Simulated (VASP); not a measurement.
Set up this calculation in VASP 6.6.1, as the native input.

```yaml
Task: relaxation of the atoms
Functional: PBE
Potentials_or_basis: VASP PAW PBE potentials, release 64 (Hf_pv, N)
Cutoff: 520 eV
k_mesh: 6 × 6 × 6
Occupations: fermi-dirac, width 0.02 eV
Spin: no spin polarisation
Dipole_correction: no
Further_INCAR_settings: ALGO = Fast; EDIFF = 1e-07; IBRION = 2; EDIFFG = -0.02; NSW = 80
```

The structure of Hf3N4 lies in POSCAR:

```
Hf3N4
1.0
    0.0000000000      4.5084941700      4.5084941700
    4.5084941700      0.0000000000      4.5084941700
    4.5084941700      4.5084941700      0.0000000000
Hf N
6 8
Direct
    0.1250000000      0.1250000000      0.6250000000
    0.1250000000      0.1250000000      0.1250000000
    0.7500000000      0.7500000000      0.7500000000
    0.1250000000      0.6250000000      0.1250000000
    0.5000000000      0.5000000000      0.5000000000
    0.6250000000      0.1250000000      0.1250000000
    0.3672131233      0.3672131233      0.8983606300
    0.3672131233      0.8983606300      0.3672131233
    0.8983606300      0.3672131233      0.3672131233
    0.3672131233      0.3672131233      0.3672131233
    0.8827868767      0.8827868767      0.8827868767
    0.3516393700      0.8827868767      0.8827868767
    0.8827868767      0.8827868767      0.3516393700
    0.8827868767      0.3516393700      0.8827868767
```

The cell comes from a database or a generator and needn't be the stable form of this composition.

The cell isn't the ideal one: ions relaxed at fixed cell.

One way to write it, as run:

INCAR

```
PREC     = Accurate       # precision mode
ENCUT    = 520            # plane-wave cutoff, eV
EDIFF    = 1E-7           # SCF threshold, eV
ISMEAR   = -1             # smearing method
SIGMA    = 0.02           # smearing width, eV
LREAL    = F              # projectors in reciprocal space
LASPH    = T              # aspherical terms in the spheres
NELM     = 100            # most SCF steps
ALGO     = Fast           # electronic algorithm
ISIF     = 2              # what is computed and relaxed
LWAVE    = F              # write WAVECAR
LCHARG   = F              # write CHGCAR
GGA      = PE             # functional
IBRION   = 2              # ionic algorithm
NSW      = 80             # ionic steps
EDIFFG   = -0.02          # ionic threshold
```

KPOINTS

```
Automatic mesh
0
Gamma
  6 6 6
```

Potentials or basis: VASP PAW PBE potentials, release 64 (Hf_pv, N).

Launch:

```bash
$ cat potpaw_PBE.64/Hf_pv/POTCAR potpaw_PBE.64/N/POTCAR > POTCAR
$ mpirun -np 1 vasp_std > vasp.out
```

Results of the run:

```yaml
Energy_gained_by_relaxing: 0.0 meV/atom
Ionic_steps: 3
Pressure_after_relaxing: 3.6 GPa
Band_gap_on_the_k_mesh: 0.90 eV, indirect (least direct gap 1.07 eV)
```

Caveat: spin-orbit coupling is left out, which moves the levels of the heavy elements.

Wall time 4.8 min on 1 thread of Intel(R) Xeon(R) 6975P-C (Granite Rapids), with other jobs on the host, peak memory 0.4 GiB.
